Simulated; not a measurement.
The system is ScGa3.

```
Ga Sc
1.0
     4.09500    0.00000    0.00000
     0.00000    4.09500    0.00000
     0.00000    0.00000    4.09500
Ga Sc
3 1
Direct
  0.50000 0.50000 0.00000
  0.50000 0.00000 0.50000
  0.00000 0.50000 0.50000
  0.00000 0.00000 0.00000
```

A run of the program on this cell left the log below. Logs are shortened: lines on timing, memory, paths and dates and some standing lists are left out, and cuts for length are marked.

```text
Warning: RAYON_NUM_THREADS=2 ignored (pool sized by the plan → 2); use --threads N
Engine: dft, x86_64-unknown-linux-gnu
Pseudopotentials: kind: paw
Pseudopotential: Ga, paw, valence charge 13, recommended cutoff 420 eV (normal), Ga.paw
Pseudopotential: Sc, paw, valence charge 11, recommended cutoff 420 eV (normal), Sc.paw
Functional definition: PBE
  parameter kappa = 0.804
  parameter beta = 0.06672455060314922
  exchange = pbe_x(kappa = kappa, mu = beta*pi^2/3)
  correlation = pbe_c(beta = beta)
Crystal: 4 atoms, lattice volume = 68.669 Å³
Basis set: ecut = 420 eV, 1357 PW (Γ), exchange–correlation on 60×60×60 points (8 copies of the dense FFT grid, shifted against one another)
Bands: 30, of which v1, the nominal top of the filled ones, is band 25 counted from 1 (24 counted from 0)
Symmetry: 48 space group operations
Space group: Pm-3m (ITA 221), of the structure as read, at distance tolerance 4.1e-5 Å
k-points: 20 of 343
Non-local potential: Ga, projectors of the file, l = 0: 2, l = 1: 2, l = 2: 3, l = 3: 1
Non-local potential: Sc, projectors of the file, l = 0: 3, l = 1: 2, l = 2: 3, l = 3: 1
PAW form: soft (Blöchl's): semilocal exchange-correlation on the pseudo side does not see the compensation charge
PAW one-centre angular grid: Ga, 590 points (default); XC on 64 Gauss nodes
PAW one-centre angular grid: Sc, 590 points (default); XC on 64 Gauss nodes
Initial density: superposition of atomic densities (neutral atoms: chi_scale 0, normalization atom), corrected by the library's trained network
Initial wavefunctions: pseudopotential atomic-orbital guess
Functional: x = pbe(κ = 0.804, μ = 0.2195149727645171), c = pbe(β = 0.06672455060314922)
SCF iter   1: F=—  HF=-13486.819995 eV  |F-HF|=—  |Δ(HF+E_count)|=         —  Δρ=3.91e-3  dr2=2.99e-2  ethr=1.77e-3  ⟨swp⟩=6.0  Hψ=2210  notcnv=0
preconditioner: auto → Resta (q_TF=auto, 2.588 Å⁻¹)  ε∞=4.8  [insulator: Δε(μ)=0.026 eV  Ē_g=15.899 eV  σ=0.012 eV  W_gap=0.57  n_scr=18 (ndim 8)  ℏωp=31.0 eV  f_vac=0.000  D(μ)=15.85/eV (n_scr^D=304)  ε∞_Penn≈4.8]
SCF iter   2: F=—  HF=-13486.816449 eV  |F-HF|=—  |Δ(HF+E_count)|=   3.55e-3  Δρ=1.48e-3  dr2=3.26e-3  ethr=5.97e-5  ⟨swp⟩=2.0  Hψ=818  notcnv=0  defer=14
preconditioner: auto → Kerker (q_TF=auto, 2.588 Å⁻¹)  [metal: Δε(μ)=0.002 eV  Ē_g=15.909 eV  σ=0.012 eV  W_gap=0.08  n_scr=18 (ndim 8)  ℏωp=31.0 eV  f_vac=0.000  D(μ)=18.13/eV (n_scr^D=388)]
SCF iter   3: F=—  HF=-13486.816191 eV  |F-HF|=—  |Δ(HF+E_count)|=   2.58e-4  Δρ=5.73e-4  dr2=1.71e-4  ethr=6.52e-6  ⟨swp⟩=2.0  Hψ=727  notcnv=0  defer=16
SCF iter   4: F=—  HF=-13486.816221 eV  |F-HF|=—  |Δ(HF+E_count)|=   3.03e-5  Δρ=2.79e-4  dr2=5.04e-5  ethr=3.43e-7  ⟨swp⟩=2.0  Hψ=882  notcnv=0  defer=16
SCF iter   5: F=—  HF=-13486.816182 eV  |F-HF|=—  |Δ(HF+E_count)|=   3.96e-5  Δρ=1.03e-4  dr2=7.62e-6  ethr=1.01e-7  ⟨swp⟩=2.0  Hψ=999  notcnv=0  defer=16
SCF iter   6: F=—  HF=-13486.816182 eV  |F-HF|=—  |Δ(HF+E_count)|=   1.59e-7  Δρ=1.48e-5  dr2=2.22e-7  ethr=1.52e-8  ⟨swp⟩=2.0  Hψ=650  notcnv=0  defer=16
SCF iter   7: F=-13486.816182 eV  HF=-13486.816182 eV  |F-HF|=6.75e-9  |Δ(HF+E_count)|=   2.28e-9  Δρ=3.80e-6  dr2=1.66e-8  ethr=2.00e-10  ⟨swp⟩=8.9  Hψ=3368  notcnv=0
SCF 1 converged in 7 iterations: F = -13486.816182 eV  dr2 = 1.66e-8
  greatest PAW one-centre occupation: 0.998 electrons in one spin orbital (limit 2), on the Sc atom at site 3 (counted from 0), in its partial waves of l = 0
SCF converged after 7 iterations
Free energy (F): -13486.816182 eV
Harris-Foulkes:  -13486.816182 eV  (|F-HF|=6.75e-9)
Internal energy: -13486.814857 eV  (E = F + TS)
E sigma→0 (E₀):  -13486.815519 eV
Entropy (-TS):   -0.001324 eV (-0.331 meV/atom)
Fermi energy:    11.863212 eV
--- Per-component energies (eV) ---
  E_band       = -168.584273
  E_kinetic    = 611.770936
  E_local      = -5853.408422  (includes V_loc(G=0)·N_el)
  E_nonlocal   = 1351.737063
  E_hartree    = 2684.367001
  E_xc         = -315.073937
  E_vxc        = -307.575123  (∫ρ·V_xc dr)
  E_paw        = -6916.128156  (= ΣΔE_a)
  E_vpaw       = -1339.845732  (= ΣTr[D̂ρ^β])
  E_aug_tail   = -0.000382  (compensation charges beyond the density's cutoff)
  E_ewald      = -5050.078961
  E_smearing   = -0.001324  (= −TS)
  E_closure    = -0.000000  (closes the sum)
  Σ components = -13486.816182   (vs F -13486.816182, Δ=0.00e0)
--- Forces (eV/Å), atoms counted from 1 ---
  atom   1  Ga     0.00000000    -0.00000000     0.00000000
  atom   2  Ga     0.00000000    -0.00000000     0.00000000
  atom   3  Ga     0.00000000    -0.00000000    -0.00000000
  atom   4  Sc    -0.00000000     0.00000000     0.00000000
  max |Σ_I F_I| component: 5.11e-29 eV/Å
--- Stress (GPa, compression-positive) ---
        1.176646       0.000000       0.000000
       -0.000000       1.176646       0.000000
        0.000000       0.000000       1.176646
  P = ⅓ Tr σ = 1.1766 GPa (11.766 kbar)
--- Band table (eV; the first three rows and the last of 20) ---
  k-point 0: bands = ["-37.4471", "-16.1250", "-16.1250", "-16.1250", "-3.2316", "-3.2093", "-3.2093", "-3.2093", "-3.0814", "-3.0814", "-2.9453", "-2.9453", "-2.9453", "-2.8800", "-2.8800", "-2.7692", "-2.7550", "-2.7550", "-2.7550", "0.9507", "8.7190", "8.7190", "9.9310", "9.9310", "9.9310", "13.6031", "13.6031", "13.6031", "14.9400", "15.3765"]
  k-point 1: bands = ["-37.4469", "-16.1311", "-16.1248", "-16.1248", "-3.2145", "-3.2043", "-3.1901", "-3.1901", "-3.0756", "-3.0657", "-2.9500", "-2.9439", "-2.9439", "-2.8917", "-2.8797", "-2.7799", "-2.7791", "-2.7791", "-2.7550", "1.1396", "7.4017", "8.8762", "9.9934", "9.9934", "10.9459", "13.4589", "13.4589", "13.6223", "14.2539", "15.2466"]
  k-point 2: bands = ["-37.4464", "-16.1447", "-16.1244", "-16.1244", "-3.1921", "-3.1703", "-3.1356", "-3.1356", "-3.0612", "-3.0245", "-2.9614", "-2.9424", "-2.9424", "-2.9254", "-2.8797", "-2.8426", "-2.8426", "-2.8091", "-2.7550", "1.6963", "5.6563", "9.3507", "10.1258", "10.1258", "12.1275", "12.6707", "13.2924", "13.2924", "13.6663", "15.2954"]
  k-point 19: bands = ["-37.4439", "-16.1466", "-16.1460", "-16.1460", "-3.1354", "-3.1198", "-3.1198", "-3.1173", "-3.0536", "-3.0536", "-3.0396", "-2.9503", "-2.9343", "-2.9343", "-2.9059", "-2.9059", "-2.7912", "-2.7912", "-2.7751", "5.3862", "6.2556", "6.2556", "7.9524", "8.9957", "8.9957", "9.1179", "14.4127", "14.4127", "14.5623", "15.4839"]
```

Q: What input gives this log?

A: Single point with PBE, no spin polarisation. The files as run (others can give the same):

input.yaml
```yaml
crystal:
  lattice:
    - [4.095, 0.0, 0.0]
    - [0.0, 4.095, 0.0]
    - [0.0, 0.0, 4.095]
  atoms:
    - { symbol: Ga, position: [0.5, 0.5, 0.0] }
    - { symbol: Ga, position: [0.5, 0.0, 0.5] }
    - { symbol: Ga, position: [0.0, 0.5, 0.5] }
    - { symbol: Sc, position: [0.0, 0.0, 0.0] }
hamiltonian:
  xc: pbe
  pseudopotentials: { kind: paw }
kpoints:
  mp_grid: { grid: [7, 7, 7] }
scf:
  occupations: { method: gaussian, width: 0.012 }
output:
  forces: true
  stress: true
  eigenvalues: true
  write_density: true
  write_potential: true
  elf: true
  volumetric_format: npy
```

Potentials or basis: built-in PAW.
Command:
```console
$ dft run input.yaml --threads 2 --pin off --max-ram 5632MiB --backend cpu --events-out ev --progress --plain --runs-dir out
```

Timing: a run of the PBE single point behind this (4 atoms in its input) took 8 s of wall time on 2 threads of Intel Xeon at 2.5 GHz (Skylake/Cascade Lake), with a peak memory of 0.39 GiB. The host was shared, and the program was a development build.
